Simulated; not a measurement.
## Deforming CsCl

```
Cs Cl
1.0
     0.00000    3.51000    3.51000
     3.51000    0.00000    3.51000
     3.51000    3.51000    0.00000
Cs Cl
1 1
Direct
  0.00000 0.00000 0.00000
  0.50000 0.50000 0.50000
```

Atom numbers follow the list: Cs1, Cl2.

Conventional cell: a = 7.020 Å, b = 7.020 Å, c = 7.020 Å, α = 90.00°, β = 90.00°, γ = 90.00°. Around Cs (atom 1) lie 6 Cl at 3.51 Å. Cl (atom 2) has 6 Cs at 3.51 Å as nearest neighbours.

The cell is COD entry 9008620, as deposited and not checked against the literature; nothing was relaxed.

No spin–orbit coupling, which matters for the heavy atoms here.

Computed with an electronic-structure code, DFT, PBE, PAW with the program's default frozen-core files, scalar-relativistic.

Sampling and basis: a Γ-centred 6×6×6 k mesh, Fermi–Dirac smearing of 0.02 eV, cutoff 420 eV, no spin polarisation.

The unchanged cell is at 0.32 GPa, so energy changes include a term −P ΔV where the volume moves.

x, y and z are the Cartesian axes of the cell as listed; fractional coordinates follow a strain, and an engineering shear is twice the off-diagonal strain component.

Vzz stands for the principal value of largest size of the field-gradient tensor, whatever its axis.

No spin–orbit coupling: at heavy atoms the gradients can be off by tens of per cent for that reason.

**Question.** With this change (z strained by -2 % at fixed volume), what becomes of the energy and stress and field gradients and gap?

**Answer.** Energy change +2.2 meV/atom; stress change (xx, yy, zz, yz, xz, xy) -0.23, -0.23, 0.58, 0.00, 0.00, 0.00 GPa, compression positive; Vzz in 10²¹ V/m²: Cs1 0 → -2.13 (η = 0.00), Cl2 0 → -0.37 (η = 0.00); gap on the k mesh 4.91 → 4.86 eV.

**Question.** With this change (equal xy, yz and zx engineering shear strains of -4 %), what becomes of the energy and stress and field gradients and gap?

**Answer.** Energy change +2.4 meV/atom; stress change (xx, yy, zz, yz, xz, xy) -0.01, -0.01, -0.01, 0.13, 0.13, 0.13 GPa, compression positive; Vzz in 10²¹ V/m²: Cs1 0 → 1.87 (η = 0.00), Cl2 0 → -0.33 (η = 0.00); gap on the k mesh 4.91 → 4.88 eV.

**Question.** With this change (atom 1 (Cs) moved by (0.1155, 0.1155, 0.1155) Å), what becomes of the energy and stress and forces and field gradients and gap?

**Answer.** Energy change +8.8 meV/atom; stress change (xx, yy, zz, yz, xz, xy) 0.15, 0.15, 0.15, -0.04, -0.04, -0.04 GPa, compression positive; change of the force on Cs1 (-0.102, -0.102, -0.102) eV/Å; Vzz in 10²¹ V/m²: Cs1 0 → 0.49 (η = 0.00), Cl2 0 → 0.03 (η = 0.00); gap on the k mesh 4.91 → 4.91 eV.

**Question.** What force constant does this one finite step give for Cs1 along its displacement (all its periodic images move with it)?

**Answer.** k = −ΔF·u/|u|² = 0.88 eV/Å², so the force pulls the atom back.

Timing: 4 timed runs behind this (inputs of 2 atoms) took 3.7 to 9.3 s of wall time each, on one thread (processor not recorded). The program was a development build.
